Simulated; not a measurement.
# SiRu: a line through an energy map

Aim: follow the energy of SiRu (Pm-3m, No. 221; 2 atoms in the cell) along one coordinate, amplitude of mode 4 (221 cm⁻¹), with the other held at amplitude of mode 5 (221 cm⁻¹) = 0.000 Å.

Computed with an electronic-structure code (DFT PBE, scalar-relativistic, plane waves, PAW, unless a step's input says otherwise).

2 further runs of the same task are left out: 2 set aside as unsound or not needed.

## 1. The structure to begin with

The structure is cubic, space group Pm-3m (No. 221). The conventional cell has a = 2.936 Å, b = 2.936 Å, c = 2.936 Å, α = 90.00°, β = 90.00°, γ = 90.00°. Si (site symmetry m-3m) is surrounded by 8 Ru at 2.54 Å. Ru (site symmetry m-3m) has 8 Si at 2.54 Å as nearest neighbours.

Structure file:

```
Si Ru
1.0
     2.93597    0.00000    0.00000
     0.00000    2.93597    0.00000
     0.00000    0.00000    2.93597
Si Ru
1 1
Direct
  0.50000 0.50000 0.50000
  0.00000 0.00000 0.00000
```

It goes back to an entry of the Materials Project, which need not be the stable form.

This cell was relaxed beforehand with the same method: volume 12.65 Å³/atom, gap on the mesh none (metal).

## 2. The scan

The energy is mapped over two normal modes frozen in (zone-centre modes of the cell shown).

First coordinate, amplitude of mode 4 (221 cm⁻¹), largest displacement: 11 values from −0.305 Å. Second coordinate, amplitude of mode 5 (221 cm⁻¹), largest displacement: 11 values from −0.305 Å.

Nothing else is relaxed (the cell and all other modes fixed). Energies count from the relaxed high-symmetry cell. Points are written as (first, second).

The modes come from a phonon run on the reference cell, made beforehand.

Displacement patterns for an amplitude of 1 (Å):

```tsv
atom	x1	y1	z1	x2	y2	z2
Si1	1.000	0.000	0.000	0.000	1.000	0.000
Ru2	-0.278	0.000	0.000	0.000	-0.278	0.000
```

## 3. Grid point (−0.305 Å, 0.000 Å)

Contents of input.yaml:

```yaml
crystal:
  lattice:
    - [2.9359697289, 0.0, 0.0]
    - [0.0, 2.9359697289, 0.0]
    - [0.0, 0.0, 2.9359697289]
  atoms:
    - { symbol: Si, position: [0.3961160951, 0.5, 0.5] }
    - { symbol: Ru, position: [0.0288669187, 0.0, 0.0] }
basis:
  ecutwfc: 420
kpoints:
  mp_grid: { grid: [16, 16, 16] }
hamiltonian:
  xc: pbe
scf:
  occupations: { method: gaussian, width: 0.15 }
output:
  forces: true
  stress: true
  eigenvalues: true
```

Launch:

```bash
$ dft run input.yaml --threads 1 --pin off --max-ram 2048MiB --backend cpu --events-out ev --progress --plain --runs-dir out
```

Standard output (excerpt; [...] marks lines left out):

```text
Warning: RAYON_NUM_THREADS=1 ignored (pool sized by the plan → 1); use --threads N
[...]
Pseudopotentials: kind: paw
Pseudopotential: Si, paw, valence charge 4, recommended cutoff 420 eV (normal), Si.paw
Pseudopotential: Ru, paw, valence charge 16, recommended cutoff 420 eV (normal), Ru.paw
Functional definition: PBE
[...]
Crystal: 2 atoms, lattice volume = 25.308 Å³
Basis set: ecut = 420 eV, 485 PW (Γ), exchange–correlation on 40×40×40 points (8 copies of the dense FFT grid, shifted against one another)
Bands: 14, of which v1, the nominal top of the filled ones, is band 10 counted from 1 (9 counted from 0)
Symmetry: 8 space group operations
Space group: P4mm (ITA 99), of the structure as read, at distance tolerance 2.9e-5 Å
k-points: 405 of 4096 (time reversal used)
[...]
SCF iter   1: F=—  HF=-6515.375860 eV  |F-HF|=—  |Δ(HF+E_count)|=         —  Δρ=5.54e-3  dr2=4.68e-3  ethr=1.77e-3  ⟨swp⟩=5.0  Hψ=31722  notcnv=0
[...]
SCF iter   6: F=-6515.374049 eV  HF=-6515.374049 eV  |F-HF|=1.89e-10  |Δ(HF+E_count)|=   2.49e-8  Δρ=3.04e-6  dr2=9.89e-10  ethr=4.12e-10  ⟨swp⟩=2.9  Hψ=20432  notcnv=0
[...]
SCF converged after 6 iterations
Free energy (F): -6515.374049 eV
[...]
E sigma→0 (E₀):  -6515.372556 eV
Entropy (-TS):   -0.002986 eV (-1.493 meV/atom)
Fermi energy:    19.330082 eV
[...]
--- Forces (eV/Å), atoms counted from 1 ---
  atom   1  Si     2.18796995     0.00000000     0.00000000
  atom   2  Ru    -2.18795206     0.00000000     0.00000000
[...]
--- Stress (GPa, compression-positive) ---
        8.457362      -0.000000       0.000000
       -0.000000      15.630550       0.000000
        0.000000       0.000000      15.630550
  P = ⅓ Tr σ = 13.2395 GPa (132.395 kbar)
--- Band table (eV; the first three rows and the last of 405) ---
  k-point 0: bands = ["-53.7561", "-23.7629", "-23.7629", "-23.6273", "6.1592", "13.8393", "13.9346", "17.8624", "18.0512", "18.0512", "22.1108", "22.1108", "22.6398", "27.6435"]
[...]
```

Run time: 12 s. Hardware: 1 thread of Arm Neoverse V1, shared host; peak memory 0.43 GiB.

That is 0.38 eV from the zero.

## 4. The run at (−0.244 Å, 0.000 Å)

Edit input.yaml of step 3 so:

```diff
@@ -6,4 +6,4 @@
   atoms:
-    - { symbol: Si, position: [0.3961160951, 0.5, 0.5] }
-    - { symbol: Ru, position: [0.0288669187, 0.0, 0.0] }
+    - { symbol: Si, position: [0.4168928761, 0.5, 0.5] }
+    - { symbol: Ru, position: [0.0230935349, 0.0, 0.0] }
 basis:
```

Launch:

```bash
$ dft run input.yaml --threads 1 --pin off --max-ram 2048MiB --backend cpu --events-out ev --progress --plain --runs-dir out
```

Standard output (excerpt; [...] marks lines left out):

```text
Warning: RAYON_NUM_THREADS=1 ignored (pool sized by the plan → 1); use --threads N
[...]
[... 4 set-up lines as earlier in the session ...]
[...]
Crystal: 2 atoms, lattice volume = 25.308 Å³
Basis set: ecut = 420 eV, 485 PW (Γ), exchange–correlation on 40×40×40 points (8 copies of the dense FFT grid, shifted against one another)
Bands: 14, of which v1, the nominal top of the filled ones, is band 10 counted from 1 (9 counted from 0)
[... 2 set-up lines as earlier in the session ...]
k-points: 405 of 4096 (time reversal used)
[...]
SCF iter   1: F=—  HF=-6515.524409 eV  |F-HF|=—  |Δ(HF+E_count)|=         —  Δρ=5.26e-3  dr2=5.04e-3  ethr=1.77e-3  ⟨swp⟩=5.1  Hψ=31192  notcnv=0
[...]
SCF iter   6: F=-6515.522672 eV  HF=-6515.522672 eV  |F-HF|=1.76e-10  |Δ(HF+E_count)|=   7.21e-9  Δρ=1.68e-6  dr2=4.83e-10  ethr=1.91e-10  ⟨swp⟩=2.0  Hψ=19650  notcnv=0
[...]
SCF converged after 6 iterations
Free energy (F): -6515.522672 eV
[...]
E sigma→0 (E₀):  -6515.520972 eV
Entropy (-TS):   -0.003400 eV (-1.700 meV/atom)
Fermi energy:    19.319832 eV
[...]
--- Forces (eV/Å), atoms counted from 1 ---
  atom   1  Si     1.63283528     0.00000000     0.00000000
  atom   2  Ru    -1.63283234     0.00000000     0.00000000
[...]
--- Stress (GPa, compression-positive) ---
        5.963021      -0.000000       0.000000
       -0.000000       9.917500       0.000000
        0.000000       0.000000       9.917500
  P = ⅓ Tr σ = 8.5993 GPa (85.993 kbar)
--- Band table (eV; the first three rows and the last of 405) ---
  k-point 0: bands = ["-53.7414", "-23.7236", "-23.7236", "-23.6362", "6.1533", "13.9577", "14.0065", "18.0112", "18.1195", "18.1195", "22.0083", "22.0083", "22.3453", "27.9920"]
[...]
```

Wall time 11 s (1 thread of Arm Neoverse V1, shared host); peak memory 0.43 GiB.

On the map this point reads 0.23 eV.

## 5. The run at (−0.183 Å, 0.000 Å)

Edit input.yaml of step 4 so:

```diff
@@ -6,4 +6,4 @@
   atoms:
-    - { symbol: Si, position: [0.4168928761, 0.5, 0.5] }
-    - { symbol: Ru, position: [0.0230935349, 0.0, 0.0] }
+    - { symbol: Si, position: [0.4376696571, 0.5, 0.5] }
+    - { symbol: Ru, position: [0.0173201512, 0.0, 0.0] }
 basis:
```

Launch:

```bash
$ dft run input.yaml --threads 1 --pin off --max-ram 2048MiB --backend cpu --events-out ev --progress --plain --runs-dir out
```

Standard output (excerpt; [...] marks lines left out):

```text
Warning: RAYON_NUM_THREADS=1 ignored (pool sized by the plan → 1); use --threads N
[...]
[... 4 set-up lines as earlier in the session ...]
[...]
Crystal: 2 atoms, lattice volume = 25.308 Å³
Basis set: ecut = 420 eV, 485 PW (Γ), exchange–correlation on 40×40×40 points (8 copies of the dense FFT grid, shifted against one another)
Bands: 14, of which v1, the nominal top of the filled ones, is band 10 counted from 1 (9 counted from 0)
[... 2 set-up lines as earlier in the session ...]
k-points: 405 of 4096 (time reversal used)
[...]
SCF iter   1: F=—  HF=-6515.631901 eV  |F-HF|=—  |Δ(HF+E_count)|=         —  Δρ=5.23e-3  dr2=6.17e-3  ethr=1.77e-3  ⟨swp⟩=5.1  Hψ=30830  notcnv=0
[...]
SCF iter   6: F=-6515.629986 eV  HF=-6515.629986 eV  |F-HF|=4.43e-9  |Δ(HF+E_count)|=   2.49e-8  Δρ=5.37e-6  dr2=6.10e-9  ethr=4.98e-10  ⟨swp⟩=3.0  Hψ=20941  notcnv=0
[...]
SCF converged after 6 iterations
Free energy (F): -6515.629986 eV
[...]
E sigma→0 (E₀):  -6515.628188 eV
Entropy (-TS):   -0.003596 eV (-1.798 meV/atom)
Fermi energy:    19.304971 eV
[...]
--- Forces (eV/Å), atoms counted from 1 ---
  atom   1  Si     1.13048979     0.00000000     0.00000000
  atom   2  Ru    -1.13053584     0.00000000     0.00000000
[...]
--- Stress (GPa, compression-positive) ---
        3.706359      -0.000000       0.000000
       -0.000000       5.528274       0.000000
        0.000000       0.000000       5.528274
  P = ⅓ Tr σ = 4.9210 GPa (49.210 kbar)
--- Band table (eV; the first three rows and the last of 405) ---
  k-point 0: bands = ["-53.7307", "-23.6935", "-23.6935", "-23.6437", "6.1458", "14.0513", "14.0732", "18.1278", "18.1826", "18.1826", "21.9126", "21.9126", "22.1006", "28.2400"]
[...]
```

Run time: 11 s. Hardware: 1 thread of Arm Neoverse V1, shared host; peak memory 0.43 GiB.

On the map this point reads 0.12 eV.

## 6. Grid point (−0.122 Å, 0.000 Å)

Edit input.yaml of step 5 so:

```diff
@@ -6,4 +6,4 @@
   atoms:
-    - { symbol: Si, position: [0.4376696571, 0.5, 0.5] }
-    - { symbol: Ru, position: [0.0173201512, 0.0, 0.0] }
+    - { symbol: Si, position: [0.4584464381, 0.5, 0.5] }
+    - { symbol: Ru, position: [0.0115467675, 0.0, 0.0] }
 basis:
```

Launch:

```bash
$ dft run input.yaml --threads 1 --pin off --max-ram 2048MiB --backend cpu --events-out ev --progress --plain --runs-dir out
```

Standard output (excerpt; [...] marks lines left out):

```text
Warning: RAYON_NUM_THREADS=1 ignored (pool sized by the plan → 1); use --threads N
[...]
[... 4 set-up lines as earlier in the session ...]
[...]
Crystal: 2 atoms, lattice volume = 25.308 Å³
Basis set: ecut = 420 eV, 485 PW (Γ), exchange–correlation on 40×40×40 points (8 copies of the dense FFT grid, shifted against one another)
Bands: 14, of which v1, the nominal top of the filled ones, is band 10 counted from 1 (9 counted from 0)
[... 2 set-up lines as earlier in the session ...]
k-points: 405 of 4096 (time reversal used)
[...]
SCF iter   1: F=—  HF=-6515.702807 eV  |F-HF|=—  |Δ(HF+E_count)|=         —  Δρ=5.46e-3  dr2=7.87e-3  ethr=1.77e-3  ⟨swp⟩=5.1  Hψ=30360  notcnv=0
[...]
SCF iter   6: F=-6515.700594 eV  HF=-6515.700594 eV  |F-HF|=4.90e-9  |Δ(HF+E_count)|=   2.97e-8  Δρ=6.01e-6  dr2=6.51e-9  ethr=4.43e-10  ⟨swp⟩=2.8  Hψ=20451  notcnv=0
[...]
SCF converged after 6 iterations
Free energy (F): -6515.700594 eV
[...]
E sigma→0 (E₀):  -6515.698733 eV
Entropy (-TS):   -0.003721 eV (-1.861 meV/atom)
Fermi energy:    19.285957 eV
[...]
--- Forces (eV/Å), atoms counted from 1 ---
  atom   1  Si     0.69223014     0.00000000     0.00000000
  atom   2  Ru    -0.69229658     0.00000000     0.00000000
[...]
--- Stress (GPa, compression-positive) ---
        1.858052      -0.000000       0.000000
       -0.000000       2.471613       0.000000
        0.000000       0.000000       2.471613
  P = ⅓ Tr σ = 2.2671 GPa (22.671 kbar)
--- Band table (eV; the first three rows and the last of 405) ---
  k-point 0: bands = ["-53.7233", "-23.6719", "-23.6719", "-23.6493", "6.1386", "14.1194", "14.1273", "18.2118", "18.2341", "18.2341", "21.8343", "21.8343", "21.9172", "28.3912"]
[...]
```

Run time: 11 s. Hardware: 1 thread of Arm Neoverse V1, shared host; peak memory 0.43 GiB.

On the map this point reads 0.05 eV.

## 7. Changed: ecutwfc 40.4 Ry, ecutrho_ratio 12

Edit input.yaml of step 6 so:

```diff
@@ -9,3 +9,4 @@
 basis:
-  ecutwfc: 420
+  ecutwfc: "40.4 Ry"
+  ecutrho_ratio: 12
 kpoints:
@@ -18,3 +19,3 @@
   forces: true
+  eigenvalues: true
   stress: true
-  eigenvalues: true
```

Launch:

```bash
$ dft run input.yaml --threads 1 --pin off --max-ram 2048MiB --backend cpu --events-out ev --progress --plain --runs-dir out
```

Standard output (excerpt; [...] marks lines left out):

```text
Warning: RAYON_NUM_THREADS=1 ignored (pool sized by the plan → 1); use --threads N
[...]
[... 4 set-up lines as earlier in the session ...]
[...]
Crystal: 2 atoms, lattice volume = 25.308 Å³
Basis set: ecut = 549.6700021689576 eV, 739 PW (Γ), exchange–correlation on 80×80×80 points (8 copies of the dense FFT grid, shifted against one another)
Bands: 14, of which v1, the nominal top of the filled ones, is band 10 counted from 1 (9 counted from 0)
[... 2 set-up lines as earlier in the session ...]
k-points: 405 of 4096 (time reversal used)
[...]
SCF iter   1: F=—  HF=-6515.705861 eV  |F-HF|=—  |Δ(HF+E_count)|=         —  Δρ=5.57e-3  dr2=8.06e-3  ethr=1.77e-3  ⟨swp⟩=5.0  Hψ=31839  notcnv=0
[...]
SCF iter   6: F=-6515.703564 eV  HF=-6515.703564 eV  |F-HF|=5.79e-9  |Δ(HF+E_count)|=   4.95e-8  Δρ=7.51e-6  dr2=8.73e-9  ethr=5.00e-10  ⟨swp⟩=4.6  Hψ=22488  notcnv=0
[...]
SCF converged after 6 iterations
Free energy (F): -6515.703564 eV
[...]
E sigma→0 (E₀):  -6515.701703 eV
Entropy (-TS):   -0.003722 eV (-1.861 meV/atom)
Fermi energy:    19.285453 eV
[...]
--- Forces (eV/Å), atoms counted from 1 ---
  atom   1  Si     0.69154858     0.00000000     0.00000000
  atom   2  Ru    -0.69162860     0.00000000     0.00000000
[...]
--- Stress (GPa, compression-positive) ---
        1.836145      -0.000000       0.000000
       -0.000000       2.448704       0.000000
        0.000000       0.000000       2.448704
  P = ⅓ Tr σ = 2.2445 GPa (22.445 kbar)
--- Band table (eV; the first three rows and the last of 405) ---
  k-point 0: bands = ["-53.7271", "-23.6741", "-23.6741", "-23.6516", "6.1380", "14.1191", "14.1270", "18.2112", "18.2335", "18.2335", "21.8338", "21.8338", "21.9167", "28.3905"]
[...]
```

Run time: 17 s. Hardware: 1 thread of Arm Neoverse V1, shared host; peak memory 0.56 GiB.

```tsv
run	ending	energy change	pressure (GPa)	gap (eV)	force (eV/Å)	cycles	time
step 6	converged	0	2.3	0.00	0.69	6	11 s
variant	converged	-1.5 meV/atom	2.2	0.00	0.69	6	17 s
```

Changing the cutoff and numerical grids moves the energy by -1.5 meV/atom. Cost: 17 s against 11 s.

## 8. Grid point (−0.061 Å, 0.000 Å)

Edit input.yaml of step 6 so:

```diff
@@ -6,4 +6,4 @@
   atoms:
-    - { symbol: Si, position: [0.4584464381, 0.5, 0.5] }
-    - { symbol: Ru, position: [0.0115467675, 0.0, 0.0] }
+    - { symbol: Si, position: [0.479223219, 0.5, 0.5] }
+    - { symbol: Ru, position: [0.0057733837, 0.0, 0.0] }
 basis:
```

Launch:

```bash
$ dft run input.yaml --threads 1 --pin off --max-ram 2048MiB --backend cpu --events-out ev --progress --plain --runs-dir out
```

Standard output (excerpt; [...] marks lines left out):

```text
Warning: RAYON_NUM_THREADS=1 ignored (pool sized by the plan → 1); use --threads N
[...]
[... 4 set-up lines as earlier in the session ...]
[...]
Crystal: 2 atoms, lattice volume = 25.308 Å³
Basis set: ecut = 420 eV, 485 PW (Γ), exchange–correlation on 40×40×40 points (8 copies of the dense FFT grid, shifted against one another)
Bands: 14, of which v1, the nominal top of the filled ones, is band 10 counted from 1 (9 counted from 0)
[... 2 set-up lines as earlier in the session ...]
k-points: 405 of 4096 (time reversal used)
[...]
SCF iter   1: F=—  HF=-6515.742166 eV  |F-HF|=—  |Δ(HF+E_count)|=         —  Δρ=5.77e-3  dr2=9.50e-3  ethr=1.77e-3  ⟨swp⟩=5.1  Hψ=30132  notcnv=0
[...]
SCF iter   6: F=-6515.739629 eV  HF=-6515.739629 eV  |F-HF|=5.49e-9  |Δ(HF+E_count)|=   1.25e-8  Δρ=6.22e-6  dr2=7.23e-9  ethr=2.32e-10  ⟨swp⟩=2.8  Hψ=20617  notcnv=0
[...]
SCF converged after 6 iterations
Free energy (F): -6515.739629 eV
[...]
E sigma→0 (E₀):  -6515.737671 eV
Entropy (-TS):   -0.003917 eV (-1.958 meV/atom)
Fermi energy:    19.264803 eV
[...]
--- Forces (eV/Å), atoms counted from 1 ---
  atom   1  Si     0.31968236     0.00000000     0.00000000
  atom   2  Ru    -0.31976304     0.00000000     0.00000000
[...]
--- Stress (GPa, compression-positive) ---
        0.612910      -0.000000       0.000000
       -0.000000       0.713632       0.000000
        0.000000       0.000000       0.713632
  P = ⅓ Tr σ = 0.6801 GPa (6.801 kbar)
--- Band table (eV; the first three rows and the last of 405) ---
  k-point 0: bands = ["-53.7190", "-23.6589", "-23.6589", "-23.6532", "6.1335", "14.1606", "14.1624", "18.2625", "18.2678", "18.2678", "21.7830", "21.7830", "21.8036", "28.4681"]
[...]
```

It took 11 s on 1 thread of Arm Neoverse V1, shared host; peak memory 0.43 GiB.

That is 0.012 eV from the zero.

## 9. What came out

| amplitude of mode 4 (221 cm⁻¹), largest displacement (Å) | step | energy (eV) | slope (eV per Å) | pressure (GPa) | largest force on an atom (eV/Å) |
| --- | --- | --- | --- | --- | --- |
| −0.305 | 3 | 0.38 | −2.80 | 13.2 | 2.19 |
| −0.244 | 4 | 0.23 | −2.09 | 8.6 | 1.63 |
| −0.183 | 5 | 0.12 | −1.44 | 4.9 | 1.13 |
| −0.122 | 6 | 0.05 | −0.88 | 2.3 | 0.69 |
| −0.061 | 8 | 0.012 | −0.41 | 0.7 | 0.32 |
| 0.000 | – | 0.00 | 0.00 | 0.2 | 0.00 |
| 0.061 | – | 0.012 | 0.41 | 0.7 | 0.32 |
| 0.122 | – | 0.05 | 0.88 | 2.3 | 0.69 |
| 0.183 | – | 0.12 | 1.44 | 4.9 | 1.13 |
| 0.244 | – | 0.23 | 2.09 | 8.6 | 1.63 |
| 0.305 | – | 0.38 | 2.80 | 13.2 | 2.19 |

Energies count from the relaxed high-symmetry cell. Rows without a step come from runs not printed here or follow by symmetry. Slopes come from the forces (and the stress, where the cell changes), not from differences of energies.

```tsv
run	outcome
step 7, run with ecutwfc 40.4 Ry, ecutrho_ratio 12 (against step 6)	-1.5 meV/atom
```

**Reading.** Along the line the energy is lowest at 0.000 Å, 0.00 eV from the zero. Energies and slopes round the minimum, fitted together, put the minimum at 0.0000 Å, with a curvature of about 6.4 eV per Å². The highest point computed, at −0.305 Å, lies 0.38 eV above the lowest. This is one cut through a surface in two coordinates; it holds the lowest point sampled, which need not be a minimum. A rigid map gives upper bounds: relaxing the other coordinates can only lower a point.
